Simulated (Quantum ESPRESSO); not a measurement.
**SnSeS under changes of volume**

One of the cells (25.975 Å³/atom); the others are scaled copies at fixed shape and fractional positions:

```
Sn Se S
1.0
     3.76020    0.00000    0.00000
    -1.88010    3.25643    0.00000
     0.00000    0.00000    6.36403
Sn Se S
1 1 1
Direct
  0.33333 0.66667 0.00765
  0.00000 0.00000 0.75771
  0.66667 0.33333 0.23464
```

The cell comes from a database or a generator and needn't be the stable form of this composition.

- Program: Quantum ESPRESSO 7.5
- Functional: PBE
- Potentials or basis: SSSP 1.3 efficiency PBE
- Cutoff: 816 eV
- Density cutoff: 6531 eV
- k mesh: 8 × 8 × 4
- Occupations: fermi-dirac, width 0.05 eV
- Spin: no spin polarisation

```tsv
volume (Å³/atom)	energy over the lowest point (meV/atom)	pressure (GPa)	gap on the mesh (eV)	largest force (eV/Å)
24.417	48.39	7.1	1.10	0.959
24.936	28.37	5.2	1.06	0.713
25.456	?	?	?	?
25.975	4.98	2.1	0.99	0.280
26.495	0.44	0.7	0.95	0.090
27.015	0.00	-0.5	0.92	0.085
27.534	3.22	-1.5	0.88	0.245
```

Question: What does the run at 25.456 Å³/atom give?

Answer: Energy over the lowest point 14.11 meV/atom; pressure 3.6 GPa; gap on the mesh 1.03 eV; largest force 0.487 eV/Å.

Worked out: A Birch-Murnaghan fit of order 3 (a polynomial in V^(-2/3)) to the other rows has its minimum at 26.81 Å³/atom with B0 = V·E''(V) = 61 GPa and B' = 4.9 at fixed shape and positions, which overstates the stiffness. It gives 14.09 meV/atom at 25.456 Å³/atom, against the run's 14.11, and -dE/dV = 3.6 GPa, against 3.6. A straight line through the other rows of the gap, of slope -1.81 eV per unit of ln V, gives 1.02 eV, against the run's 1.03.

Energies are extrapolated to zero smearing.

Caveats: spin-orbit coupling is left out, which moves the levels of the heavy elements; this functional lacks dispersion, which binds the layers, so the pressure and a relaxed spacing across them are unreliable.

A mesh can miss the band edges.

Run times: 7 timed runs behind this (PBE single point; inputs of 3 atoms) took 61 to 67 s of wall time each (median 63 s), on one thread of Arm Neoverse V2. Launch command: `OMP_NUM_THREADS=1 pw.x -in pw.in > pw.out`. The hosts were shared with other jobs.
